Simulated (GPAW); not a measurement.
## TaTi3 in GPAW: the effect of strain uniaxial z

Crystal: TaTi3.

```
Ta Ti
1.0
     4.13305    0.00000    0.00000
     0.00000    4.13305    0.00000
     0.00000    0.00000    3.96773
Ta Ti
1 3
Direct
  0.00000 0.00000 0.00000
  0.50000 0.50000 0.00000
  0.50000 0.00000 0.50000
  0.00000 0.50000 0.50000
```

The cell comes from a database or a generator and needn't be the stable form of this composition.

Alike in all runs:

```yaml
Program: GPAW 26.7.0
Task: single point
Functional: PBEsol
Potentials_or_basis: PAW data sets generated in the run's folder for this functional
Cutoff: 600 eV
Basis: pw
k_mesh: 7 × 7 × 7
Occupations: fermi-dirac, width 0.05 eV
Spin: no spin polarisation
Maxiter: 150
```

| strain uniaxial z | pressure (GPa) |
| --- | --- |
| -0.04 | 0.0 |
| -0.02 | -2.6 |
| -0.01 | -3.9 |
| 0 | -5.1 |
| 0.01 | -6.3 |
| 0.02 | -7.4 |
| 0.04 | ? |

**Question.** What does the run with strain uniaxial z 0.04 give?

**Answer.** Pressure -9.6 GPa.

Worked out: A straight line through the other rows of the pressure, of slope -124 GPa per unit of strain uniaxial z, extrapolates to -10.0 GPa, against the run's -9.6.

Caveats: the density grid can change from cell to cell, which puts small steps into energies and stress.

Cost: 7 timed runs behind this (PBEsol single point; inputs of 4 atoms) took 66 s to 2.4 min of wall time each (median 1.9 min), on one thread of Intel Xeon Platinum 8259CL (Skylake/Cascade Lake). The hosts were shared with other jobs, which can slow a run.
